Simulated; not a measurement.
# CaNi2 (Fd-3m): a series of runs

One crystal, CaNi2, is run at these levels: RPBE, r2SCAN, PBE, PBEsol, BLYP; tasks: band structure.

All numbers are computed with an electronic-structure code; they aren't measurements. Logs are shortened: lines on timing, memory, paths and dates and some standing lists are left out, and cuts for length are marked.

**1. The crystal as given**

Symmetry: Fd-3m, No. 227, cubic system. Conventional cell: a = 7.125 Å, b = 7.125 Å, c = 7.125 Å, α = 90.00°, β = 90.00°, γ = 90.00°. Ni (site symmetry -3m) is surrounded by 6 Ni at 2.52 Å. Ca (site symmetry -43m) has 12 Ni at 2.95 Å and 4 Ca at 3.09 Å as nearest neighbours.

The cell is a database's computed one.

**2. Band structure, RPBE, collinear spin, ferromagnetic start**

input.yaml reads:

```yaml
crystal:
  lattice:
    - [0.0, 3.5626648874, 3.5626648874]
    - [3.5626648874, 0.0, 3.5626648874]
    - [3.5626648874, 3.5626648874, 0.0]
  atoms:
    - { symbol: Ni, position: [0.125, 0.125, 0.625], spin: 1.0 }
    - { symbol: Ni, position: [0.125, 0.625, 0.125], spin: 1.0 }
    - { symbol: Ni, position: [0.625, 0.125, 0.125], spin: 1.0 }
    - { symbol: Ni, position: [0.125, 0.125, 0.125], spin: 1.0 }
    - { symbol: Ca, position: [0.75, 0.75, 0.75] }
    - { symbol: Ca, position: [0.5, 0.5, 0.5] }
hamiltonian:
  xc: rpbe
  pseudopotentials: { kind: paw }
magnetization:
  spin_polarized: true
kpoints:
  mp_grid: { grid: [7, 7, 7] }
  band_path:
    path:
      - [[0.0, 0.0, 0.0], [0.5, 0.0, 0.5], [0.5, 0.25, 0.75], [0.375, 0.375, 0.75], [0.0, 0.0, 0.0], [0.5, 0.5, 0.5], [0.625, 0.25, 0.625], [0.5, 0.25, 0.75], [0.5, 0.5, 0.5], [0.375, 0.375, 0.75]]
      - [[0.625, 0.25, 0.625], [0.5, 0.0, 0.5]]
    npoints: 14
scf:
  occupations: { method: fermi_dirac, width: 0.05 }
  n_extra_bands: 15
output:
  forces: true
  stress: true
  eigenvalues: true
  fatbands: true
```

Potentials or basis: built-in PAW.

Run with:

```bash
dft run input.yaml --threads 2 --pin off --max-ram 5120MiB --backend cpu --events-out ev --progress --plain --runs-dir out
```

The program printed:

```text
Warning: RAYON_NUM_THREADS=2 ignored (pool sized by the plan → 2); use --threads N
scf.n_extra_bands = 15 over 46 filled bands (N_el = 92.0): the run solves 61 bands
Engine: dft, x86_64-unknown-linux-gnu
Pseudopotentials: kind: paw
Pseudopotential: Ni, paw, valence charge 18, recommended cutoff 420 eV (normal), Ni.paw
Pseudopotential: Ca, paw, valence charge 10, recommended cutoff 420 eV (normal), Ca.paw
Functional definition: RPBE
  parameter kappa = 0.804
  parameter beta = 0.06672455060314922
  exchange = rpbe_x(kappa = kappa, mu = beta*pi^2/3)
  correlation = pbe_c(beta = beta)
Crystal: 6 atoms, lattice volume = 90.439 Å³
Basis set: ecut = 420 eV, 1807 PW (Γ), exchange–correlation on 72×72×72 points (8 copies of the dense FFT grid, shifted against one another)
Bands: 61, of which v1, the nominal top of the filled ones, is band 46 counted from 1 (45 counted from 0)
Symmetry: 48 space group operations
Space group: Fd-3m (ITA 227), of the structure as read, at distance tolerance 4.5e-5 Å
Magnetic group: BNS 227.128 (UNI 1630), of the structure as read, at distance tolerance 4.5e-5 Å
k-points: 20 of 343
Non-local potential: Ni, projectors of the file, l = 0: 3, l = 1: 2, l = 2: 3, l = 3: 1
Non-local potential: Ca, projectors of the file, l = 0: 3, l = 1: 2, l = 2: 2
PAW form: soft (Blöchl's): semilocal exchange-correlation on the pseudo side does not see the compensation charge
PAW frozen core: Ni, regenerated for the run's functional, and the local potential with it (the file was generated under x = pbe(κ = 0.804, μ = 0.2195149727645171), c = pbe(β = 0.06672455060314922))
PAW frozen core: Ca, regenerated for the run's functional, and the local potential with it (the file was generated under x = pbe(κ = 0.804, μ = 0.2195149727645171), c = pbe(β = 0.06672455060314922))
PAW one-centre angular grid: Ni, 590 points (default); XC on 64 Gauss nodes
PAW one-centre angular grid: Ca, 110 points (default); XC on 64 Gauss nodes
Initial density: superposition of atomic densities (chi_scale 0.1, normalization cell, long waves kept (reshape's long-wave potential 0.00 eV rms))
Starting moments: Σ|m| = 4 μB on 4 of 6 sites
Initial wavefunctions: pseudopotential atomic-orbital guess
Functional: x = rpbe, c = pbe(β = 0.06672455060314922)
SCF iter   1: F=—  HF=-27025.429391 eV  |F-HF|=—  |Δ(HF+E_count)|=         —  Δρ=1.27e-1 (↑1.27e-1 ↓7.00e-2)  dr2=2.83e1  dr2_m=8.52e-1  M=2.126 μB ∫|m|=2.770 μB  β_m=0.30  ethr=3.10e-3  ⟨swp⟩=7.4  Hψ=10965  notcnv=0  defer=7
Mixer restart at iter 1: flushing history
preconditioner: auto → Kerker (q_TF=auto, 2.736 Å⁻¹)  [metal: Δε(μ)=0.017 eV  Ē_g=9.926 eV  σ=0.050 eV  W_gap=0.08  n_scr=26 (ndim 8)  ℏωp=29.2 eV  f_vac=0.000  D(μ)=7.27/eV (n_scr^D=64)]
spin=Collinear: Kerker preconditioning applied to the charge; magnetization (m = ρ↑ − ρ↓) channel mixes plain (no charge-response kernel on spin).
SCF iter   2: F=—  HF=-27017.619486 eV  |F-HF|=—  |Δ(HF+E_count)|=    7.81e0  Δρ=5.65e-2 (↑2.40e-2 ↓5.65e-2)  dr2=8.33e-1  dr2_m=1.08e0  M=1.639 μB ∫|m|=2.141 μB  β_m=0.29  ethr=3.10e-3  ⟨swp⟩=3.1  Hψ=5133  notcnv=0  defer=209
SCF iter   3: F=—  HF=-27018.823570 eV  |F-HF|=—  |Δ(HF+E_count)|=    1.20e0  Δρ=4.29e-2 (↑2.59e-2 ↓4.29e-2)  dr2=2.97e-1  dr2_m=8.82e-1  M=1.451 μB ∫|m|=1.923 μB  β_m=0.34  ethr=9.05e-4  ⟨swp⟩=2.0  Hψ=4014  notcnv=0  defer=254
SCF iter   4: F=—  HF=-27020.786367 eV  |F-HF|=—  |Δ(HF+E_count)|=    1.96e0  Δρ=4.92e-2 (↑1.10e-2 ↓4.92e-2)  dr2=9.90e-1  dr2_m=6.81e-1  M=0.893 μB ∫|m|=1.293 μB  β_m=0.22  ethr=3.23e-4  ⟨swp⟩=2.1  Hψ=3627  notcnv=0  defer=254
SCF iter   5: F=—  HF=-27022.086524 eV  |F-HF|=—  |Δ(HF+E_count)|=    1.30e0  Δρ=2.37e-2 (↑2.37e-2 ↓6.37e-3)  dr2=2.19e-1  dr2_m=1.55e-1  M=0.631 μB ∫|m|=0.908 μB  β_m=0.58  ethr=3.23e-4  ⟨swp⟩=3.1  Hψ=4929  notcnv=0  defer=254
SCF iter   6: F=—  HF=-27022.228000 eV  |F-HF|=—  |Δ(HF+E_count)|=   1.41e-1  Δρ=6.52e-3 (↑6.52e-3 ↓3.49e-3)  dr2=1.22e-2  dr2_m=1.88e-2  M=0.282 μB ∫|m|=0.442 μB  β_m=0.77  ethr=2.38e-4  ⟨swp⟩=2.1  Hψ=3130  notcnv=0  defer=271
SCF iter   7: F=—  HF=-27022.236073 eV  |F-HF|=—  |Δ(HF+E_count)|=   8.07e-3  Δρ=3.20e-3 (↑1.82e-3 ↓3.20e-3)  dr2=3.12e-3  dr2_m=5.05e-3  M=0.143 μB ∫|m|=0.232 μB  β_m=0.89  ethr=1.33e-5  ⟨swp⟩=2.0  Hψ=3339  notcnv=0  defer=271
SCF iter   8: F=—  HF=-27022.235309 eV  |F-HF|=—  |Δ(HF+E_count)|=   7.65e-4  Δρ=1.86e-3 (↑1.86e-3 ↓1.04e-3)  dr2=6.69e-3  dr2_m=1.47e-4  M=0.048 μB ∫|m|=0.080 μB  β_m=0.94  ethr=3.39e-6  ⟨swp⟩=2.0  Hψ=4025  notcnv=0  defer=271
SCF iter   9: F=—  HF=-27022.236471 eV  |F-HF|=—  |Δ(HF+E_count)|=   1.16e-3  Δρ=1.59e-3 (↑1.59e-3 ↓1.47e-3)  dr2=7.40e-3  dr2_m=1.44e-5  M=0.019 μB ∫|m|=0.031 μB  β_m=0.97  ethr=3.39e-6  ⟨swp⟩=1.1  Hψ=2447  notcnv=0  defer=271
SCF iter  10: F=—  HF=-27022.236252 eV  |F-HF|=—  |Δ(HF+E_count)|=   2.19e-4  Δρ=6.46e-4 (↑4.02e-4 ↓6.46e-4)  dr2=9.10e-4  dr2_m=1.71e-5  M=-0.004 μB ∫|m|=0.005 μB  β_m=0.99  ethr=3.39e-6  ⟨swp⟩=2.0  Hψ=3066  notcnv=0  defer=271
SCF iter  11: F=—  HF=-27022.236208 eV  |F-HF|=—  |Δ(HF+E_count)|=   4.35e-5  Δρ=1.08e-4 (↑2.74e-5 ↓1.08e-4)  dr2=9.61e-6  dr2_m=2.66e-6  M=-0.002 μB ∫|m|=0.003 μB  β_m=0.99  ethr=9.89e-7  ⟨swp⟩=2.0  Hψ=2825  notcnv=0  defer=271
SCF iter  12: F=—  HF=-27022.236205 eV  |F-HF|=—  |Δ(HF+E_count)|=   3.34e-6  Δρ=2.27e-5 (↑2.27e-5 ↓8.54e-6)  dr2=5.85e-7  dr2_m=7.99e-8  M=0.001 μB ∫|m|=0.002 μB  β_m=1.00  ethr=1.04e-8  ⟨swp⟩=1.7  Hψ=2888  notcnv=0  defer=271
SCF iter  13: F=—  HF=-27022.236205 eV  |F-HF|=—  |Δ(HF+E_count)|=   1.68e-7  Δρ=1.03e-5 (↑1.03e-5 ↓2.89e-6)  dr2=4.02e-8  dr2_m=3.49e-8  M=0.001 μB ∫|m|=0.001 μB  β_m=1.00  ethr=6.35e-10  ⟨swp⟩=1.8  Hψ=2921  notcnv=0  defer=271
SCF iter  14: F=—  HF=-27022.236205 eV  |F-HF|=—  |Δ(HF+E_count)|=   2.04e-9  Δρ=1.44e-6 (↑1.44e-6 ↓7.60e-7)  dr2=8.08e-10  dr2_m=7.66e-10  M=0.000 μB ∫|m|=0.000 μB  β_m=1.00  ethr=4.36e-11  ⟨swp⟩=2.0  Hψ=3759  notcnv=0  defer=271
SCF iter  15: F=-27022.236205 eV  HF=-27022.236205 eV  |F-HF|=1.93e-9  |Δ(HF+E_count)|=  7.28e-10  Δρ=1.01e-6 (↑1.01e-6 ↓7.92e-7)  dr2=2.05e-9  dr2_m=1.10e-11  M=-0.000 μB ∫|m|=0.000 μB  ethr=1.00e-12  ⟨swp⟩=7.1  Hψ=10125  notcnv=0
SCF 1 converged in 15 iterations: F = -27022.236205 eV  dr2 = 2.05e-9
WARN: the starting moments were not kept: the SCF closed with an absolute magnetisation of 4.5e-5 μB, where they sum to 4 μB in size (4 sites). That is at most 0.1 of that sum. Measured as dr2_m measures the in/out step, that magnetisation stands 1.0e-9 eV from none, at or under the dr2_threshold of 1.0e-7 eV: it is no larger than a step whose dr2_m would equal this threshold. The system may hold no moment; this SCF shows only that its start led to no more than that. To try another start: raise the starting moments (crystal.atoms[].spin, magnetization.per_species, magnetization.initial_magnetization, or on a non-collinear deck that types none of these the spinor_matrix: blocks that start its atoms; where the total moment is fixed, keep their sum and leave initial_magnetization as it is; typed ones take the place of any that the run laid by itself, positive ones on a crystal's lanthanoids without a Hubbard term where scf.initial_density.shell_occupations: [] is typed) or, if the notice of its spin-set hold's release reads "site moments contracting" or "site moments show no strong build", lengthen the hold (scf.mixing.spin_hold: { on: { confirm: 4 } }). Each may lead to a state that holds a moment. A second SCF, from the converged charge density, with the starting moments and any scf.initial_density.shell_occupations laid on it anew, would have followed, and was not run: the deck does not ask for one (magnetization.retry_lost_moments is false, the default). To let it run, set magnetization.retry_lost_moments: true and run the deck again, where that key's refused combinations let it; where memory then withholds it, that run's warning says so.
NSCF: frozen V_eff on 142 k-points
SCF converged after 15 iterations
Magnetization: -0.0000 μB (46.0000 up, 46.0000 down)
Absolute magnetization: 0.0000 μB (∫|ρ↑−ρ↓|, with the PAW one-centre terms)
Spin contamination: 0.0000 ħ² per cell (⟨S²⟩ above its minimum at these occupations)
Per-site moments (μB) at R_I (Å): [(-9.346068991234951e-6, 1.0391636066524959), (-9.346068990693551e-6, 1.0391636066524959), (-9.346068991065897e-6, 1.0391636066524959), (-9.346068990714881e-6, 1.0391636066524959), (9.878022251779182e-7, 1.2185273394194556), (9.878022243192608e-7, 1.2185273394194556)]
Free energy (F): -27022.236205 eV
Harris-Foulkes:  -27022.236205 eV  (|F-HF|=1.93e-9)
Internal energy: -27022.185417 eV  (E = F + TS)
E sigma→0 (E₀):  -27022.210811 eV
Entropy (-TS):   -0.050788 eV (-8.465 meV/atom)
Fermi energy:    13.759884 eV
--- Per-component energies (eV) ---
  E_band       = -1575.829041
  E_kinetic    = 1698.857085
  E_local      = -18472.855622  (includes V_loc(G=0)·N_el)
  E_nonlocal   = 2674.088024
  E_hartree    = 7776.006429
  E_xc         = -616.809669
  E_vxc        = -782.182455  (∫ρ·V_xc dr)
  E_paw        = -8273.283388  (= ΣΔE_a)
  E_vpaw       = -2245.743184  (= ΣTr[D̂ρ^β])
  E_aug_tail   = 0.001932  (compensation charges beyond the density's cutoff)
  E_ewald      = -11807.910343
  E_core_change = -0.279864  (= ΣΔE_core)
  E_smearing   = -0.050788  (= −TS)
  E_closure    = -0.000000  (closes the sum)
  Σ components = -27022.236205   (vs F -27022.236205, Δ=0.00e0)
--- Forces (eV/Å), atoms counted from 1 ---
  atom   1  Ni     0.00000000    -0.00000000     0.00000000
  atom   2  Ni     0.00000000    -0.00000000    -0.00000000
  atom   3  Ni     0.00000000    -0.00000000    -0.00000000
  atom   4  Ni     0.00000000    -0.00000000     0.00000000
  atom   5  Ca    -0.00000000     0.00000000    -0.00000000
  atom   6  Ca    -0.00000000    -0.00000000     0.00000000
  max |Σ_I F_I| component: 2.08e-17 eV/Å
--- Stress (GPa, compression-positive) ---
        6.697981       0.000000      -0.000000
       -0.000000       6.697981      -0.000000
        0.000000       0.000000       6.697981
  P = ⅓ Tr σ = 6.6980 GPa (66.980 kbar)
--- Band table (eV; the first three rows and the last of 40) ---
  k-point 0 ↑: bands = ["-89.1769", "-89.1580", "-89.1580", "-89.1580", "-49.6844", "-49.5617", "-49.5617", "-49.5617", "-49.4620", "-49.4620", "-49.4386", "-49.4386", "-49.4386", "-49.4068", "-49.4068", "-49.4068", "-26.6445", "-26.4756", "-7.7961", "-7.7961", "-7.7961", "-7.4576", "-7.4576", "-7.4576", "6.7705", "10.3243", "10.6618", "10.6618", "10.6618", "11.4991", "11.4991", "11.4991", "11.5147", "11.5147", "12.9584", "12.9584", "12.9584", "13.0051", "13.0051", "13.0051", "13.0496", "13.0496", "13.9081", "13.9081", "13.9081", "14.2451", "14.2451", "14.3469", "14.3469", "14.3469", "14.5990", "16.5301", "16.5301", "16.5301", "19.9557", "19.9557", "21.4179", "21.4179", "21.4179", "21.4977", "22.2910"]
  k-point 1 ↑: bands = ["-89.1762", "-89.1587", "-89.1580", "-89.1580", "-49.6794", "-49.5640", "-49.5605", "-49.5605", "-49.4608", "-49.4608", "-49.4414", "-49.4386", "-49.4386", "-49.4091", "-49.4091", "-49.4068", "-26.6382", "-26.4818", "-7.8052", "-7.8052", "-7.7984", "-7.4598", "-7.4483", "-7.4483", "6.9747", "10.3815", "10.6781", "10.6967", "10.6967", "11.4257", "11.5256", "11.5256", "11.5602", "11.5602", "12.7871", "12.8588", "12.8588", "12.8852", "12.8852", "12.9988", "13.0257", "13.0257", "13.5049", "13.5049", "13.7018", "13.9080", "14.4489", "14.5254", "14.5254", "14.7575", "14.7575", "16.5127", "16.5127", "17.1055", "19.8662", "19.8662", "21.1427", "21.5176", "21.5176", "21.6326", "21.8447"]
  k-point 2 ↑: bands = ["-89.1744", "-89.1605", "-89.1580", "-89.1580", "-49.6666", "-49.5706", "-49.5577", "-49.5577", "-49.4577", "-49.4577", "-49.4479", "-49.4388", "-49.4388", "-49.4150", "-49.4150", "-49.4068", "-26.6219", "-26.4981", "-7.8239", "-7.8239", "-7.8085", "-7.4593", "-7.4291", "-7.4291", "7.5456", "10.3602", "10.7862", "10.7862", "10.8093", "11.2190", "11.5907", "11.5907", "11.7136", "11.7136", "12.3763", "12.5303", "12.5303", "12.5316", "12.6102", "12.6102", "12.9848", "13.0095", "13.0095", "13.2148", "13.2148", "13.9080", "14.5772", "15.0396", "15.0396", "15.2039", "15.2039", "16.4595", "16.4595", "17.5809", "19.6552", "19.6552", "20.1408", "20.9735", "20.9735", "21.8961", "21.8961"]
  k-point 19 ↓: bands = ["-89.1688", "-89.1662", "-89.1580", "-89.1580", "-49.6267", "-49.6076", "-49.5498", "-49.5482", "-49.4575", "-49.4561", "-49.4481", "-49.4402", "-49.4308", "-49.4282", "-49.4220", "-49.4155", "-26.5715", "-26.5483", "-7.9026", "-7.8807", "-7.6717", "-7.5935", "-7.3764", "-7.3614", "9.1856", "9.6949", "10.8391", "11.0552", "11.3203", "11.3689", "11.5690", "11.5708", "11.6054", "11.6713", "11.8992", "12.0241", "12.0462", "12.2219", "12.3697", "12.4570", "12.6793", "12.7301", "12.7818", "12.8707", "13.1928", "13.3345", "13.7835", "14.3014", "15.9211", "16.4089", "16.5530", "16.6026", "17.5765", "17.5886", "18.5605", "18.8573", "19.2384", "19.3809", "21.0364", "21.5525", "23.1065"]
```

Wall time 1.8 min (2 threads of Intel Xeon at 2.50GHz (Skylake/Cascade Lake), shared host); peak memory 0.88 GiB.

Results:

```yaml
Free_energy: -27022.2362 eV
Pressure: 6.7 GPa
Band_gap_on_the_k_mesh: none (metal or under the smearing width)
Net_moment: 0.00 μB per cell
Absolute_moment: 0.00 μB per cell
```

Levels at the corners of the path, in eV from the Fermi level:
Spin up:
| point | band 42 | band 43 | band 44 | band 45 | band 46 | band 47 | band 48 | band 49 | band 50 | band 51 |
| --- | --- | --- | --- | --- | --- | --- | --- | --- | --- | --- |
| Γ | -0.71 | 0.15 | 0.15 | 0.15 | 0.49 | 0.49 | 0.59 | 0.59 | 0.59 | 0.84 |
| X | -1.38 | -0.72 | -0.72 | -0.68 | -0.68 | 0.69 | 0.69 | 1.58 | 1.58 | 3.26 |
| W | -1.01 | -0.98 | -0.98 | -0.49 | -0.49 | 0.20 | 0.20 | 2.52 | 2.52 | 2.80 |
| K | -1.22 | -0.88 | -0.84 | -0.63 | -0.48 | 0.02 | 1.03 | 1.54 | 2.55 | 2.91 |
| Γ | -0.71 | 0.15 | 0.15 | 0.15 | 0.49 | 0.49 | 0.59 | 0.59 | 0.59 | 0.84 |
| L | -0.78 | -0.78 | -0.62 | -0.62 | 0.15 | 1.12 | 1.68 | 1.68 | 1.78 | 1.78 |
| U | -1.22 | -0.88 | -0.84 | -0.63 | -0.48 | 0.02 | 1.03 | 1.54 | 2.55 | 2.91 |
| W | -1.01 | -0.98 | -0.98 | -0.49 | -0.49 | 0.20 | 0.20 | 2.52 | 2.52 | 2.80 |
| L | -0.78 | -0.78 | -0.62 | -0.62 | 0.15 | 1.12 | 1.68 | 1.68 | 1.78 | 1.78 |
| K | -1.22 | -0.88 | -0.84 | -0.63 | -0.48 | 0.02 | 1.03 | 1.54 | 2.55 | 2.91 |
| U | -1.22 | -0.88 | -0.84 | -0.63 | -0.48 | 0.02 | 1.03 | 1.54 | 2.55 | 2.91 |
| X | -1.38 | -0.72 | -0.72 | -0.68 | -0.68 | 0.69 | 0.69 | 1.58 | 1.58 | 3.26 |
Spin down:
```tsv
point	band 43	band 44	band 45	band 46	band 47	band 48	band 49	band 50
Γ	0.15	0.15	0.15	0.49	0.49	0.59	0.59	0.59
X	-0.72	-0.72	-0.68	-0.68	0.69	0.69	1.58	1.58
W	-0.98	-0.98	-0.49	-0.49	0.20	0.20	2.52	2.52
K	-0.88	-0.84	-0.63	-0.48	0.02	1.03	1.54	2.55
Γ	0.15	0.15	0.15	0.49	0.49	0.59	0.59	0.59
L	-0.78	-0.62	-0.62	0.15	1.12	1.68	1.68	1.78
U	-0.88	-0.84	-0.63	-0.48	0.02	1.03	1.54	2.55
W	-0.98	-0.98	-0.49	-0.49	0.20	0.20	2.52	2.52
L	-0.78	-0.62	-0.62	0.15	1.12	1.68	1.68	1.78
K	-0.88	-0.84	-0.63	-0.48	0.02	1.03	1.54	2.55
U	-0.88	-0.84	-0.63	-0.48	0.02	1.03	1.54	2.55
X	-0.72	-0.72	-0.68	-0.68	0.69	0.69	1.58	1.58
```

Caveat: the PAW data sets come from PBE, with cores solved anew for the run's functional, which leaves a small shift of forces and pressure; the starting moments weren't kept.

(Continued in part 2 of 3.)
